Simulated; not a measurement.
# Al2O3 (R-3): relaxation of cell and atoms with PBE

Aim: the relaxation of cell and atoms of Al2O3 with PBE.

Program: an electronic-structure code. These are calculated values, not measurements. Logs are shortened: lines on timing, memory, paths and dates and some standing lists are left out, and cuts for length are marked.

**1. The crystal as given**

It takes space group R-3 (No. 148, trigonal). Conventional cell: a = 4.798 Å, b = 4.798 Å, c = 13.388 Å, α = 90.00°, β = 90.00°, γ = 120.00°. Around Al (site symmetry 3) lie 6 O at 1.83 to 2.00 Å. Al (site symmetry -3) has 6 O at 1.92 Å as nearest neighbours. Around Al (site symmetry -3) lie 6 O at 1.91 Å. O (site symmetry 1) has 4 Al at 1.83 to 2.00 Å as nearest neighbours.

Measurements of this composition are mostly on another form, of space group No. 167.

**2. Relaxation of cell and atoms, PBE**

The input, input.yaml:

```yaml
crystal:
  lattice:
    - [2.3988000139, 1.3849478338, 4.4627087]
    - [-2.3988000139, 1.3849478338, 4.4627087]
    - [0.0, -2.7698956675, 4.4627087]
  atoms:
    - { symbol: Al, position: [0.69319815, 0.69319815, 0.69319815] }
    - { symbol: Al, position: [0.30680185, 0.30680185, 0.30680185] }
    - { symbol: Al, position: [0.5, 0.5, 0.5] }
    - { symbol: Al, position: [0.0, 0.0, 0.0] }
    - { symbol: O, position: [0.10797252, 0.39603771, 0.72036147] }
    - { symbol: O, position: [0.27963853, 0.89202748, 0.60396229] }
    - { symbol: O, position: [0.60396229, 0.27963853, 0.89202748] }
    - { symbol: O, position: [0.39603771, 0.72036147, 0.10797252] }
    - { symbol: O, position: [0.72036147, 0.10797252, 0.39603771] }
    - { symbol: O, position: [0.89202748, 0.60396229, 0.27963853] }
hamiltonian:
  xc: pbe
  pseudopotentials: { kind: paw }
kpoints:
  mp_grid: { grid: [5, 5, 5] }
scf:
  occupations: { method: fermi_dirac, width: 0.05 }
output:
  forces: true
  stress: true
  eigenvalues: true
  write_density: true
  write_potential: true
  elf: true
  volumetric_format: npy
relax:
  f_tol: 0.01
  max_steps: 40
  cell: { stress_tol: 0.05 }
```

Potentials or basis: built-in PAW.

Command:

```console
$ dft run input.yaml --threads 4 --pin off --max-ram 11264MiB --backend cpu --events-out ev --progress --plain --runs-dir out
```

What it wrote:

```text
Warning: RAYON_NUM_THREADS=4 ignored (pool sized by the plan → 4); use --threads N
Engine: dft, aarch64-unknown-linux-gnu
Pseudopotentials: kind: paw
Pseudopotential: Al, paw, valence charge 3, recommended cutoff 420 eV (normal), Al.paw
Pseudopotential: O, paw, valence charge 6, recommended cutoff 420 eV (normal), O.paw
Functional definition: PBE
  parameter kappa = 0.804
  parameter beta = 0.06672455060314922
  exchange = pbe_x(kappa = kappa, mu = beta*pi^2/3)
  correlation = pbe_c(beta = beta)
Crystal: 10 atoms, lattice volume = 88.956 Å³
Basis set: ecut = 420 eV, 1725 PW (Γ), exchange–correlation on 72×72×72 points (8 copies of the dense FFT grid, shifted against one another)
Bands: 34, of which v1, the nominal top of the filled ones, is band 24 counted from 1 (23 counted from 0)
Symmetry: 6 space group operations
Space group: R-3 (ITA 148), of the structure as read, at distance tolerance 4.5e-5 Å
k-points: 23 of 125
Non-local potential: Al, projectors of the file, l = 0: 2, l = 1: 2, l = 2: 1
Non-local potential: O, projectors of the file, l = 0: 2, l = 1: 2, l = 2: 1
PAW form: soft (Blöchl's): semilocal exchange-correlation on the pseudo side does not see the compensation charge
PAW one-centre angular grid: Al, 110 points (default); XC on 64 Gauss nodes
PAW one-centre angular grid: O, 110 points (default); XC on 64 Gauss nodes
Initial density: superposition of atomic densities (neutral atoms: chi_scale 0, normalization atom), corrected by the library's trained network
Initial wavefunctions: pseudopotential atomic-orbital guess
Functional: x = pbe(κ = 0.804, μ = 0.2195149727645171), c = pbe(β = 0.06672455060314922)
SCF iter   1: F=—  HF=-5568.889656 eV  |F-HF|=—  |Δ(HF+E_count)|=         —  Δρ=2.19e-3  dr2=2.41e-3  ethr=1.77e-3  ⟨swp⟩=7.4  Hψ=4206  notcnv=0  defer=12
preconditioner: auto → Resta (q_TF=auto, 2.462 Å⁻¹)  ε∞=3.5  [insulator: Δε(μ)=6.064 eV  Ē_g=17.410 eV  σ=0.050 eV  W_gap=1.00  n_scr=20 (ndim 8)  ℏωp=27.3 eV  f_vac=0.004  D(μ)=0.00/eV (n_scr^D=0)  ε∞_Penn≈3.5]
SCF iter   2: F=—  HF=-5568.890547 eV  |F-HF|=—  |Δ(HF+E_count)|=   8.90e-4  Δρ=1.16e-3  dr2=6.60e-4  ethr=5.02e-6  ⟨swp⟩=2.0  Hψ=1502  notcnv=0  defer=47
SCF iter   3: F=—  HF=-5568.891061 eV  |F-HF|=—  |Δ(HF+E_count)|=   5.14e-4  Δρ=2.47e-4  dr2=3.90e-5  ethr=1.38e-6  ⟨swp⟩=2.0  Hψ=1108  notcnv=0  defer=47
SCF iter   4: F=—  HF=-5568.891088 eV  |F-HF|=—  |Δ(HF+E_count)|=   2.68e-5  Δρ=8.10e-5  dr2=4.45e-6  ethr=8.12e-8  ⟨swp⟩=2.0  Hψ=1133  notcnv=0  defer=47
SCF iter   5: F=—  HF=-5568.891090 eV  |F-HF|=—  |Δ(HF+E_count)|=   2.22e-6  Δρ=3.14e-5  dr2=6.46e-7  ethr=9.27e-9  ⟨swp⟩=2.0  Hψ=1120  notcnv=0  defer=47
SCF iter   6: F=-5568.891090 eV  HF=-5568.891090 eV  |F-HF|=4.31e-8  |Δ(HF+E_count)|=   1.55e-8  Δρ=6.20e-6  dr2=2.45e-8  ethr=2.08e-10  ⟨swp⟩=16.1  Hψ=6171  notcnv=0
SCF 1 converged in 6 iterations: F = -5568.891090 eV  dr2 = 2.45e-8
relax step   1: F+E_penalty+E_count = -5568.89109023 eV  Δ(F+E_penalty+E_count) = +0.000e0 eV  max|allowed force component| = 2.306e-1 eV/Å  Δτ_max = 0.0000 Å  P = +8.023 GPa  Ω = 88.956 Å³  (6 SCF iters, dr2 threshold 1.00e-7 eV, accepted)
Crystal: 10 atoms, lattice volume = 90.263 Å³
Basis set: ecut = 420 eV, 1737 PW (Γ), exchange–correlation on 72×72×72 points (8 copies of the dense FFT grid, shifted against one another)
Initial density: handed on by an earlier stage of this run
Initial wavefunctions: those handed on with the density
iter 1 solved again at ethr=1.70e-5 eV; its pass at ethr=3.10e-3 eV (dr2=8.14e-3 eV) is discarded
SCF iter   1: F=—  HF=-5568.936785 eV  |F-HF|=—  |Δ(HF+E_count)|=         —  Δρ=3.12e-3  dr2=7.94e-3  ethr=1.70e-5  ⟨swp⟩=2.1  Hψ=3618  notcnv=0
preconditioner: auto → Resta (q_TF=auto, 2.456 Å⁻¹)  ε∞=3.5  [insulator: Δε(μ)=5.885 eV  Ē_g=17.229 eV  σ=0.050 eV  W_gap=1.00  n_scr=20 (ndim 8)  ℏωp=27.1 eV  f_vac=0.006  D(μ)=0.00/eV (n_scr^D=0)  ε∞_Penn≈3.5]
SCF iter   2: F=—  HF=-5568.934366 eV  |F-HF|=—  |Δ(HF+E_count)|=   2.42e-3  Δρ=7.78e-4  dr2=5.62e-4  ethr=1.65e-5  ⟨swp⟩=2.0  Hψ=1190  notcnv=0
SCF iter   3: F=—  HF=-5568.934300 eV  |F-HF|=—  |Δ(HF+E_count)|=   6.67e-5  Δρ=3.92e-4  dr2=1.66e-4  ethr=1.17e-6  ⟨swp⟩=2.0  Hψ=1190  notcnv=0
SCF iter   4: F=—  HF=-5568.934311 eV  |F-HF|=—  |Δ(HF+E_count)|=   1.12e-5  Δρ=6.97e-5  dr2=4.88e-6  ethr=3.46e-7  ⟨swp⟩=2.0  Hψ=1120  notcnv=0
SCF iter   5: F=-5568.934317 eV  HF=-5568.934317 eV  |F-HF|=1.59e-7  |Δ(HF+E_count)|=   5.89e-6  Δρ=1.30e-5  dr2=1.15e-7  ethr=2.08e-9  ⟨swp⟩=12.9  Hψ=6407  notcnv=0
SCF 2 converged in 5 iterations: F = -5568.934317 eV  dr2 = 1.15e-7
relax step   2: F+E_penalty+E_count = -5568.93431683 eV  Δ(F+E_penalty+E_count) = -4.323e-2 eV  max|allowed force component| = 1.238e-1 eV/Å  Δτ_max = 0.0029 Å  P = +4.437 GPa  Ω = 90.263 Å³  energy of the carried Pulay correction = -6.870e-3 eV  (5 SCF iters, dr2 threshold 1.00e-6 eV, accepted)
Crystal: 10 atoms, lattice volume = 91.895 Å³
Basis set: ecut = 420 eV, 1791 PW (Γ), exchange–correlation on 72×72×72 points (8 copies of the dense FFT grid, shifted against one another)
iter 1 solved again at ethr=2.51e-5 eV; its pass at ethr=3.10e-3 eV (dr2=1.20e-2 eV) is discarded
SCF iter   1: F=—  HF=-5568.952828 eV  |F-HF|=—  |Δ(HF+E_count)|=         —  Δρ=3.76e-3  dr2=1.18e-2  ethr=2.51e-5  ⟨swp⟩=2.0  Hψ=3636  notcnv=0
[... 52 lines left out ...]
SCF iter   4: F=—  HF=-5568.968476 eV  |F-HF|=—  |Δ(HF+E_count)|=   1.68e-8  Δρ=1.99e-6  dr2=1.03e-9  ethr=2.14e-11  ⟨swp⟩=2.0  Hψ=1196  notcnv=0
SCF iter   5: F=-5568.968476 eV  HF=-5568.968476 eV  |F-HF|=1.04e-10  |Δ(HF+E_count)|=   3.39e-8  Δρ=1.96e-7  dr2=1.95e-11  ethr=1.00e-12  ⟨swp⟩=6.3  Hψ=4267  notcnv=0
SCF 8 converged in 5 iterations: F = -5568.968476 eV  dr2 = 1.95e-11
relax step   8: F+E_penalty+E_count = -5568.96847642 eV  Δ(F+E_penalty+E_count) = -8.971e-4 eV  max|allowed force component| = 3.109e-3 eV/Å  Δτ_max = 0.0000 Å  P = +0.028 GPa  Ω = 92.127 Å³  stress off target by 3.52e-2 GPa  SCF on the basis re-selected at this cell (its energy is not comparable with the rows above)  (5 SCF iters)
basis re-selected at this cell: Δ(F+E_penalty+E_count) = -8.971e-4 eV, ΔP = +0.009 GPa vs the last step (what re-selecting the basis moved, of the pressure what is left beyond the Pulay correction that the steps carried, after the strain that the cell walked since its last selection, with what the two solves' SCF thresholds leave and, on support functions, any second-order correction that the steps lacked; it is no measure of the basis error at this ecutwfc). This SCF's stress stands 3.52e-2 GPa from its target on what of the cell is left free (relax.cell.stress_tol is 5.00e-2 GPa) and its largest allowed force component is 3.11e-3 eV/Å (relax.f_tol is 1.00e-2 eV/Å): within both
SCF converged after 5 iterations
Free energy (F): -5568.968476 eV
Harris-Foulkes:  -5568.968476 eV  (|F-HF|=1.04e-10)
Internal energy: -5568.968476 eV  (E = F + TS)
E sigma→0 (E₀):  -5568.968476 eV
Fermi energy:    9.471276 eV
--- Per-component energies (eV) ---
  E_band       = 18.011979
  E_kinetic    = 1177.471775
  E_local      = -2177.749652  (includes V_loc(G=0)·N_el)
  E_nonlocal   = 323.339788
  E_hartree    = 811.108890
  E_xc         = -612.150354
  E_vxc        = -695.107392  (∫ρ·V_xc dr)
  E_paw        = -2820.642925  (= ΣΔE_a)
  E_vpaw       = -232.175369  (= ΣTr[D̂ρ^β])
  E_aug_tail   = 0.015186  (compensation charges beyond the density's cutoff)
  E_ewald      = -2270.361185
  E_smearing   = -0.000000  (= −TS)
  E_closure    = 0.000000  (closes the sum)
  Σ components = -5568.968476   (vs F -5568.968476, Δ=0.00e0)
--- Forces (eV/Å), atoms counted from 1 ---
  atom   1  Al    -0.00000000    -0.00000000    -0.00120834
  atom   2  Al     0.00000000     0.00000000     0.00120834
  atom   3  Al    -0.00000000    -0.00000000     0.00000000
  atom   4  Al     0.00000000     0.00000000     0.00000000
  atom   5  O      0.00010761    -0.00016561     0.00310908
  atom   6  O     -0.00008962    -0.00017600    -0.00310908
  atom   7  O      0.00019723     0.00001039    -0.00310908
  atom   8  O     -0.00019723    -0.00001039     0.00310908
  atom   9  O      0.00008962     0.00017600     0.00310908
  atom  10  O     -0.00010761     0.00016561    -0.00310908
  max |Σ_I F_I| component: 5.00e-18 eV/Å
--- Stress (GPa, compression-positive) ---
        0.024610       0.000010      -0.000000
       -0.000010       0.024610       0.000000
       -0.000000       0.000000       0.035248
  P = ⅓ Tr σ = 0.0282 GPa (0.282 kbar)
--- Band table (eV; the first three rows and the last of 23) ---
  k-point 0: bands = ["-12.3856", "-10.1473", "-9.8183", "-9.8183", "-9.8039", "-9.8039", "0.1110", "1.2017", "1.6587", "1.6587", "1.9337", "2.2623", "2.2623", "3.5608", "3.8635", "5.2241", "5.2241", "5.6047", "5.6047", "5.8340", "5.8340", "6.5074", "6.5516", "6.5516", "12.2300", "15.3517", "17.0932", "17.9514", "17.9514", "18.1618", "18.5431", "19.1095", "19.1095", "19.2345"]
  k-point 1: bands = ["-12.1991", "-10.2733", "-10.0311", "-10.0026", "-9.7247", "-9.6713", "0.2277", "0.9743", "1.4301", "1.6252", "2.0738", "2.7641", "2.8059", "4.0150", "4.4094", "4.7133", "4.9086", "5.3523", "5.4385", "5.6326", "5.7017", "6.1855", "6.4885", "6.5258", "13.0735", "15.9104", "16.4544", "17.2975", "17.6821", "17.9040", "18.5820", "18.8206", "19.2762", "19.7552"]
  k-point 2: bands = ["-11.6980", "-10.8982", "-10.1382", "-9.9781", "-9.7244", "-9.6667", "0.4380", "0.6295", "1.7590", "1.9423", "2.2984", "2.9481", "3.6981", "3.9049", "4.1599", "4.3776", "4.8940", "5.0799", "5.4108", "5.4910", "5.7009", "5.8494", "6.3574", "6.3920", "14.6673", "15.8245", "16.0805", "16.1745", "17.6345", "17.8749", "18.1986", "18.6881", "18.9055", "19.0916"]
  k-point 22: bands = ["-11.8499", "-10.6882", "-10.1862", "-10.0681", "-9.6870", "-9.6241", "0.7025", "1.2073", "1.8538", "2.0493", "2.6702", "2.7349", "3.1413", "3.6732", "4.0559", "4.2390", "4.5857", "4.9340", "5.3057", "5.4384", "5.5456", "5.7027", "6.2034", "6.4105", "14.9372", "15.2693", "16.6814", "17.3908", "17.6584", "18.1084", "18.2908", "18.7710", "19.1971", "19.3827"]
--- Relaxed structure (6 steps of the walk, 6 accepted, 2 SCFs on fresh bases) ---
  F+E_penalty+E_count = -5568.96847642 eV   max|allowed force component| = 3.109e-3 eV/Å   (the final SCF, on the basis selected at the relaxed cell)
  cell:  # Å, volume = 92.1273 Å³
    - [2.424729837625629, 1.399918424482168, 4.523460702465518]
    - [-2.424729837625629, 1.399918424482168, 4.523460702465518]
    - [-7.284344184220894e-19, -2.799836848913656, 4.523460702481202]
  atoms:
    - { symbol: Al, position: [0.6931296335234617, 0.6931296335234617, 0.6931296335234617] }
    - { symbol: Al, position: [0.30687036647653837, 0.30687036647653837, 0.30687036647653837] }
    - { symbol: Al, position: [0.5000000000000001, 0.5000000000000001, 0.5000000000000001] }
    - { symbol: Al, position: [-2.5445908011999166e-21, -1.4146485736284875e-21, 4.8702910297907194e-21] }
    - { symbol: O, position: [0.10764799311699419, 0.39626435001201277, 0.7204378687736479] }
    - { symbol: O, position: [0.2795621312263523, 0.8923520068830062, 0.6037356499879876] }
    - { symbol: O, position: [0.6037356499879876, 0.2795621312263523, 0.892352006883006] }
    - { symbol: O, position: [0.39626435001201255, 0.7204378687736479, 0.10764799311699408] }
    - { symbol: O, position: [0.720437868773648, 0.10764799311699413, 0.3962643500120126] }
    - { symbol: O, position: [0.8923520068830061, 0.6037356499879875, 0.2795621312263521] }
```

It took 10 s on 4 threads of Arm Neoverse V2, shared host; peak memory 0.43 GiB.

What came out:

| Item | Value |
| --- | --- |
| Free energy | -5568.9685 eV |
| Relaxed volume | 9.21 Å³/atom |
| Relaxed cell | a = 5.320 Å, b = 5.320 Å, c = 5.320 Å, α = 54.23°, β = 54.23°, γ = 54.23° |
| Space group after relaxing (to 0.05 Å) | R-3 (No. 148) |
| Energy gained by relaxing | 7.7 meV/atom |
| Ionic steps | 8 |
| Pressure after relaxing | 0.0 GPa |
| Largest force after relaxing | 0.003 eV/Å |
| Band gap on the k mesh | 5.66 eV, indirect (least direct gap 5.68 eV) |

Forces on the atoms (eV/Å):
```
Al   0.000  0.000 -0.001
Al   0.000  0.000  0.001
Al   0.000  0.000  0.000
Al   0.000  0.000  0.000
O    0.000  0.000  0.003
O    0.000  0.000 -0.003
O    0.000  0.000 -0.003
O    0.000  0.000  0.003
O    0.000  0.000  0.003
O    0.000  0.000 -0.003
```

Step by step:
```csv
step,energy change (eV),largest force (eV/Å),volume (Å³)
1,0.0000,0.2489,88.96
2,-0.0432,0.1359,90.26
3,-0.0580,0.0381,91.89
4,-0.0578,0.0230,91.96
5,-0.0580,0.0089,91.95
6,-0.0772,0.0096,91.95
7,-0.0765,0.0032,92.13
8,-0.0774,0.0031,92.13
```

Final structure:
```cif
data_structure
_symmetry_space_group_name_H-M 'P 1'
_symmetry_Int_Tables_number 1
_cell_length_a 5.3198
_cell_length_b 5.3198
_cell_length_c 5.3198
_cell_angle_alpha 54.231
_cell_angle_beta 54.231
_cell_angle_gamma 54.231
_cell_volume 92.13
loop_
_atom_site_label
_atom_site_type_symbol
_atom_site_fract_x
_atom_site_fract_y
_atom_site_fract_z
_atom_site_occupancy
Al1 Al 0.69313 0.69313 0.69313 1
Al2 Al 0.30687 0.30687 0.30687 1
Al3 Al 0.50000 0.50000 0.50000 1
Al4 Al 0.00000 0.00000 0.00000 1
O1 O 0.10765 0.39626 0.72044 1
O2 O 0.27956 0.89235 0.60374 1
O3 O 0.60374 0.27956 0.89235 1
O4 O 0.39626 0.72044 0.10765 1
O5 O 0.72044 0.10765 0.39626 1
O6 O 0.89235 0.60374 0.27956 1
```

Caveat: odd divisions of the mesh miss points on the zone boundary, where band edges often lie, so the gap on the mesh can be too wide; the plane-wave basis is chosen anew once the cell has moved, so the energies of steps on either side of that aren't comparable; the pressure holds a Pulay correction of +0.8 GPa for the finite cutoff. As with any semilocal functional, this PBE gap is likely too small.
